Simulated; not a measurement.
# Mn3Si: the effect of functional

The system is Mn3Si.

```xyz
4
Lattice="0.0000 2.8026 2.8026 2.8026 0.0000 2.8026 2.8026 2.8026 0.0000" Properties=species:S:1:pos:R:3 pbc="T T T"
Mn    4.2039    4.2039    4.2039
Mn    1.4013    1.4013    1.4013
Mn    2.8026    2.8026    2.8026
Si    0.0000    0.0000    0.0000
```

The cell isn't the ideal one: volume scaled by 0.94.

Alike in all runs:

| Quantity | Value |
| --- | --- |
| Program | unnamed code |
| Task | single point |
| Potentials or basis | all-electron LAPW, scalar-relativistic |
| Cutoff | 296 eV (chosen from the basis error) |
| Basis error allowed | 0.002 eV/atom |
| k mesh | 8 × 8 × 8 |
| Occupations | fermi-dirac, width 0.05 eV |
| Spin | collinear spin, ferromagnetic start |
| Starting moments | [4.0, 4.0, 4.0, 0.0] μB |

Question: One run gave: pressure -3.7 GPa; moment 3.00 μB. Which functional did it use?
A. LDA
B. PBEsol
C. r2SCAN

Answer: C.

| functional | pressure (GPa) | moment (μB) |
| --- | --- | --- |
| LDA | -13.6 | 1.19 |
| PBEsol | -4.6 | 1.04 |
| r2SCAN | -3.7 | 3.00 |

Caveats: the starting moments weren't kept (some runs).

Wall time of the runs with 4 atoms in the input: LDA single point, 18 s; PBEsol single point, 24 s; r2SCAN single point, 5.6 min. They ran on 4 threads of Arm Neoverse V1. The times give a sense of scale, and aren't a controlled comparison. The hosts were shared with other jobs. The program was a development build.
